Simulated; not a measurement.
**One structure, 3 elements: VSi2, NbSi2, TaSi2**

Plane-wave DFT with scalar-relativistic PAW potentials, cutoff 420 eV, Γ-centred meshes chosen by cell and gap, Gaussian smearing with energies taken to zero width. Every cell was relaxed (cell and atoms) in a run of its own, within the symmetry of its start. Functional: PBEsol.

All members share space group P6_422 and the same sites; only the element on one set of sites changes (V, Nb, Ta). Members needn't be the stable form of their composition. Energies over the elements, where given, are against the elements' standard states in the same functional (H₂, N₂, O₂ and halogens uncorrected, Hg as a solid). The first member:

Space group P6_422 (No. 181). a = 4.522 Å, b = 4.522 Å, c = 6.323 Å, α = 90.00°, β = 90.00°, γ = 120.00°
| atom | site | symmetry | x | y | z |
| --- | --- | --- | --- | --- | --- |
| V | 3c | 222 | 0.5000 | 0.0000 | 0.0000 |
| Si | 6i | ..2 | 0.1633 | 0.3265 | 0.0000 |

| compound | V (Å³/atom) | a (Å) | c (Å) | energy over elements (eV/atom) |
| --- | --- | --- | --- | --- |
| VSi2 | 12.44 | 4.522 | 6.323 | -0.592 |
| TaSi2 | 14.30 | 4.761 | 6.556 | -0.583 |

Question: Predict the member with Nb.

Answer: V (Å³/atom) 14.38, a (Å) 4.768, c (Å) 6.573, energy over elements (eV/atom) -0.660. Interpolating linearly in period between V and Ta would give 13.37 Å³/atom (7.0 % too small), with -0.588 eV/atom over the elements. Over the whole series the volume has no steady trend down the group (least for V); all are metallic on the mesh; binding against the elements is strongest for Nb. Ta is no larger than Nb here (14.30 against 14.38 Å³/atom), as one expects from the lanthanide contraction and relativistic shrinking of 6s.

Spin-orbit coupling is left out, which matters for the bands of heavy elements.

Time and hardware: 7 timed runs behind this took 0.85 s to 2 min of wall time each (median 4.1 s), on 1 to 4 threads of various Arm Neoverse and Intel Xeon processors (where recorded). Launch command of the longest: `dft run input.yaml --threads 2 --pin off --max-ram 5120MiB --backend cpu --events-out ev --progress --plain --runs-dir out`. Some hosts were shared with other jobs. The program was a development build.
